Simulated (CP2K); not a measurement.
## W under changes of volume

One of the cells (15.848 Å³/atom); the others are scaled copies at fixed shape and fractional positions:

```xyz
1
Lattice="2.7407 0.0000 0.0000 -0.9136 2.5840 0.0000 -0.9136 -1.2920 2.2378" Properties=species:S:1:pos:R:3 pbc="T T T"
W     0.0000    0.0000    0.0000
```

```yaml
Program: CP2K 2026.2
Functional: LDA
Potentials_or_basis: GTH_POTENTIALS W GTH-PADE-q14; TZVP-MOLOPT-PBE-GTH basis
Density_cutoff: 6123 eV
k_mesh: 12 × 12 × 12
Occupations: fermi-dirac, width 0.01 eV
Spin: no spin polarisation
```

```tsv
volume (Å³/atom)	energy over the lowest point (meV/atom)	pressure (GPa)
14.897	0.00	-21.1
15.214	58.20	-37.6
15.531	?	?
15.848	269.38	-67.9
16.165	422.56	-80.6
16.482	597.37	-92.7
16.798	797.49	-103.3
```

Problem. What does the run at 15.531 Å³/atom give?

Solution. Energy over the lowest point 148.02 meV/atom; pressure -53.4 GPa.

Worked out: A Birch-Murnaghan fit of order 3 (a polynomial in V^(-2/3)) to the other rows has its minimum at 14.57 Å³/atom, just outside them, with B0 = V·E''(V) = 933 GPa and B' = 3.0. It gives 148.66 meV/atom at 15.531 Å³/atom, against the run's 148.02, and -dE/dV = -54.1 GPa, against -53.4.

Energies are extrapolated to zero smearing.

Caveats: the basis of atomic orbitals isn't converged, which shifts pressures, moduli and gaps; the run breaks the cell's symmetry a little (some runs).

Cost: 7 timed runs behind this (LDA single point) needed 2.1 to 2.8 min of wall time each (median 2.5 min), on 2 threads of Intel Xeon at 2.7 GHz. Launch command: `OMP_NUM_THREADS=2 cp2k.psmp -i w_eos.inp -o w_eos.out`. The hosts were shared with other jobs, which can slow a run.
